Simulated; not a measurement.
What does the program print for the nuclei with this input?

The cell is a computed structure from the Materials Project (it need not be an observed phase).

```yaml
crystal:
  lattice:
    - [5.216429, 0.0, 0.0]
    - [0.0, 7.38235, 0.0]
    - [-0.001578, 0.0, 5.363509]
  atoms:
    - { symbol: Re, position: [0.5, 0.5, 0.0] }
    - { symbol: Re, position: [0.5, 0.0, 0.0] }
    - { symbol: Sb, position: [0.0, 0.5, 0.5] }
    - { symbol: Sb, position: [0.0, 0.0, 0.5] }
    - { symbol: O, position: [0.689282, 0.549794, 0.712427] }
    - { symbol: O, position: [0.792743, 0.950448, 0.190942] }
    - { symbol: O, position: [0.310718, 0.049794, 0.287573] }
    - { symbol: O, position: [0.207257, 0.450448, 0.809058] }
    - { symbol: O, position: [0.792743, 0.549552, 0.190942] }
    - { symbol: O, position: [0.207257, 0.049552, 0.809058] }
    - { symbol: O, position: [0.119992, 0.75, 0.522977] }
    - { symbol: O, position: [0.689282, 0.950206, 0.712427] }
    - { symbol: O, position: [0.585264, 0.25, 0.983712] }
    - { symbol: O, position: [0.310718, 0.450206, 0.287573] }
    - { symbol: O, position: [0.880008, 0.25, 0.477023] }
    - { symbol: O, position: [0.414736, 0.75, 0.016288] }
kpoints:
  mp_grid: { grid: [5, 4, 5] }
scf:
  occupations: { method: fermi_dirac, width: 0.02 }
hamiltonian:
  xc: pbe
  pseudopotentials: { kind: paw }
output:
  forces: true
  stress: true
  populations: true
  efg:
    quadrupole_moments_barn: { Re: 2.18, Sb: -0.543, O: -0.02558 }
    contact_densities: true
```

```sh
dft run input.yaml --threads 1 --pin off --max-ram 2560MiB --backend cpu --events-out ev --progress --plain --runs-dir out
```

Of the output, the block on the nuclei alone is shown; the set-up, the SCF iterations, energies, forces and stress are cut. One atom of each set with nearly equal values is shown.

```
--- PAW observables at the nuclei: V_zz in 10²¹ V/m², potentials from the cell's mean, atoms counted from 1 ---
  atom   1  Re V_zz =   +13.324084   η = 0.0574   by run symmetry: allowed   C_q = +702.3413 MHz
            electrostatic potential = -15119.400861 V   contact ρ = 9543600.362364 e/Å³
  atom   3  Sb V_zz =   -11.219430   η = 0.1930   by run symmetry: allowed   C_q = +147.3075 MHz
            electrostatic potential = -8406.230016 V   contact ρ = 1349941.938042 e/Å³
  atom   5  O  V_zz =    +8.345371   η = 0.3014   by run symmetry: allowed   C_q = -5.1618 MHz
            electrostatic potential = -623.503133 V   contact ρ = 2158.277277 e/Å³
  atom   6  O  V_zz =    +8.495085   η = 0.3806   by run symmetry: allowed   C_q = -5.2544 MHz
            electrostatic potential = -623.562349 V   contact ρ = 2158.264474 e/Å³
  atom  11  O  V_zz =   +14.865560   η = 0.4225   by run symmetry: allowed   C_q = -9.1947 MHz
            electrostatic potential = -624.090479 V   contact ρ = 2158.144164 e/Å³
  atom  13  O  V_zz =    +6.128743   η = 0.1819   by run symmetry: allowed   C_q = -3.7908 MHz
            electrostatic potential = -623.174034 V   contact ρ = 2157.731428 e/Å³
```

The run took 38 s of wall time (38 s of CPU time) and 0.86 GiB at its peak, on 1 thread of AMD EPYC 9R14 (Zen 4) (x86_64; 16 cores open to the job, memory cap 2.5 GiB, no GPU), a shared host with a load of 0.5 a core.

The largest force is 0.5 eV/Å, so the atoms aren't at the calculated equilibrium and relaxing them would move these values. Spin–orbit coupling is left out, which by the program's warning shifts gradients at and beside heavy atoms such as Re by some per cent, and by up to a factor of two. With these PAW files V_zz is typically within 2 to 3 % of all-electron values, but misses above 10 % occur on Sb.
